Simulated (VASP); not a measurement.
# Find the fault: SiC, local potentials

SiC, F-43m (no. 216), 2 atoms in the cell. r2SCAN, local potentials; PAW potentials Si, C (PBE set).

The run ends normally, but its results are wrong: mean exchange-correlation potential 0.000 in place of -11.934 eV.

The input:

INCAR.step1:
```
ALGO     = Normal         # electronic algorithm
EDIFF    = 1E-6           # SCF threshold, eV
ENCUT    = 500            # plane-wave cutoff, eV
ISMEAR   = 0              # smearing method
KPAR     = 2            
LASPH    = T              # aspherical terms in the spheres
LCHARG   = F              # write CHGCAR
LMIXTAU  = T            
LREAL    = F              # projectors in reciprocal space
LVHAR    = T            
LWAVE    = T              # write WAVECAR
METAGGA  = R2SCAN         # meta-GGA
NBANDS   = 11             # bands
NELM     = 120            # most SCF steps
PREC     = Accurate       # precision mode
SIGMA    = 0.02           # smearing width, eV
```

INCAR.step2, as INCAR.step1 but for:
```
- LWAVE = T
+ ISTART = 1
+ LVTOT = T
+ LWAVE = F
```

KPOINTS:
```
Automatic mesh
0
Gamma
  8 8 8
  0 0 0
```

POSCAR:
```
SiC
1.0
    0.0000000000      2.1790000000      2.1790000000
    2.1790000000      0.0000000000      2.1790000000
    2.1790000000      2.1790000000      0.0000000000
Si C
1 1
Direct
    0.0000000000      0.0000000000      0.0000000000
    0.7500000000      0.7500000000      0.7500000000
```

Commands (each step's output is kept before the next begins):
```
cat potpaw_PBE.64/Si/POTCAR potpaw_PBE.64/C/POTCAR > POTCAR
cp INCAR.step1 INCAR
mpirun -np 2 vasp_std > vasp.out
mv LOCPOT LOCPOT.hartree
cp INCAR.step2 INCAR
mpirun -np 2 vasp_std > vasp.out
mv LOCPOT LOCPOT.total
```

## Answer

Cause: both potential tags set, so the file holds the electrostatic part alone. LVTOT writes the whole local potential to LOCPOT, and LVHAR leaves out exchange and correlation.

Changes that mend it:
```
(step 2)
- LVHAR = True
```

The working inputs serve as the yardstick here. Their own meshes and cutoffs needn't be converged.

Timing: 3 timed runs behind this (inputs of 2 atoms) took 32 s to 8.1 min of wall time each, on 2 MPI ranks of AMD EPYC 7R43 (Zen 3). For example: r2SCAN relaxation, 8.1 min. The hosts were shared with other jobs, which can slow a run.
